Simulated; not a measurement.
HBr: what a change of element does

Computed with an electronic-structure code (plane waves, PAW, 420 eV cutoff): PBE, scalar-relativistic, spin polarisation where moments were expected, Gaussian smearing of 0.05 eV.

HBr was relaxed to zero pressure in the COD cell structure.

Symmetry: Fm-3m, No. 225, cubic system. Conventional cell: a = 4.881 Å, b = 4.881 Å, c = 4.881 Å, α = 90.00°, β = 90.00°, γ = 90.00°. H (site symmetry m-3m) has 6 Br at 2.44 Å as nearest neighbours. Br (site symmetry m-3m) is surrounded by 6 H at 2.44 Å. Neighbours are those within 15 % of a site's shortest distance, so a longer bond may be listed from one end only.

Results for HBr: a (Å) 4.881, V (Å³/atom) 14.53, shortest unlike bond (Å) 2.44, gap (eV) metal, B0 (GPa) 44, E_f (eV/atom) 0.88.

**Question.** All Br is replaced by Cl and the cell relaxed again in the same space group. What comes out?

**Answer.** HCl: a (Å) 4.530, V (Å³/atom) 11.62, shortest unlike bond (Å) 2.26, gap (eV) metal, B0 (GPa) 54, E_f (eV/atom) 0.73.

The volume changes by −20.1 %, or −7.2 % in mean length, and the shortest unlike bond by -0.18 Å. The bulk modulus goes from 44.0 to 54.0 GPa, as V^−0.9: with like bonding the larger cell is the softer. The formation energy moves by -0.15 eV/atom: both cells lie above their elements, HCl less far.

E_f is the formation energy from the elements run alike, at 0 K, without zero-point energy or any correction for the binding of gas molecules or dispersion between the molecules, chains or layers of the solid elements; it is good to about 0.01 eV/atom as a calculation.

All runs used the PAW datasets of the set soft_2.

Time and hardware: 10 of the runs behind this (PBE single point; inputs of 2 atoms) took 0.33 to 5.4 s of wall time each (median 0.47 s), on 2 to 4 threads of Arm Neoverse V1 or Arm Neoverse V2. Launch command of the longest: `dft run input.yaml --threads 2 --pin off --max-ram 2662MiB --backend cpu --events-out ev --progress --plain --runs-dir out`. The hosts were shared, and the program was a development build.
